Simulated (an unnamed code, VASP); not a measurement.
# One calculation of AlAu, two programs

File INCAR:

```
  ALGO = Normal
  EDIFF = 1E-8
  ENCUT = 520
  GGA = PE
  GGA_COMPAT = False
  ISIF = 2
  ISMEAR = -1
  LASPH = True
  LCHARG = False
  LEFG = True
  LMAXMIX = 4
  LORBIT = 11
  LORBMOM = True
  LREAL = False
  LSORBIT = True
  LWAVE = False
  MAGMOM = 0 0 0 0 0 0
  NBANDS = 26
  NELM = 150
  PREC = Accurate
  SIGMA = 0.05
```

The input KPOINTS:

```
k-points
0
Gamma
  13 13 13
```

POSCAR

```
AlAu
1.0
    3.2239420000      0.0000000000      0.0000000000
    0.0000000000      3.2239420000      0.0000000000
    0.0000000000      0.0000000000      3.2239420000
Al Au
1 1
Direct
    0.0000000000      0.0000000000      0.0000000000
    0.5000000000      0.5000000000      0.5000000000
```

Input for the unnamed code:

```yaml
crystal:
  lattice:
    - [3.223942, 0.0, 0.0]
    - [0.0, 3.223942, 0.0]
    - [0.0, 0.0, 3.223942]
  atoms:
    - { symbol: Al, position: [0.0, 0.0, 0.0] }
    - { symbol: Au, position: [0.5, 0.5, 0.5] }
kpoints:
  mp_grid: { grid: [13, 13, 13] }
  band_path:
    path:
      - [0.0, 0.0, 0.0]
      - [0.0, 0.5, 0.0]
      - [0.5, 0.5, 0.0]
      - [0.0, 0.0, 0.0]
      - [0.5, 0.5, 0.5]
      - [0.0, 0.5, 0.0]
      - [0.5, 0.5, 0.5]
      - [0.5, 0.5, 0.0]
    npoints: 5
scf:
  occupations: { method: fermi_dirac, width: 0.05 }
hamiltonian:
  xc: pbe
  pseudopotentials: { kind: paw_fr }
output:
  forces: true
  stress: true
  eigenvalues: true
  efg: { contact_densities: true }
magnetization:
  noncollinear: true
  spin_orbit: true
```

Alike in both runs: task electric field gradients; functional PBE; k mesh 13 × 13 × 13; occupations fermi-dirac, width 0.05 eV; non-collinear spin, spin-orbit coupling.

```csv
,VASP,unnamed code
version,VASP 6.6.1,unnamed code
potentials or method,"VASP PAW PBE potentials, release 64 (Al, Au)","PAW with the unnamed code's default frozen-core files, fully relativistic files with spin-orbit coupling"
plane-wave cutoff (eV),520,420
valence electrons in the cell,14,22
```

|  | VASP | unnamed code | unnamed code less VASP |
| --- | --- | --- | --- |
| pressure (GPa) | -1.2 | -1.3 | -0.09 |
| net moment per atom (μB) | 0.00 | 0.00 | 0.000 |
| Vzz of the field gradient on the site that differs most (V/Å²) | 0.0 | 0.0 | 0.00 |

The two sets of potentials don't hold the same shells in valence.
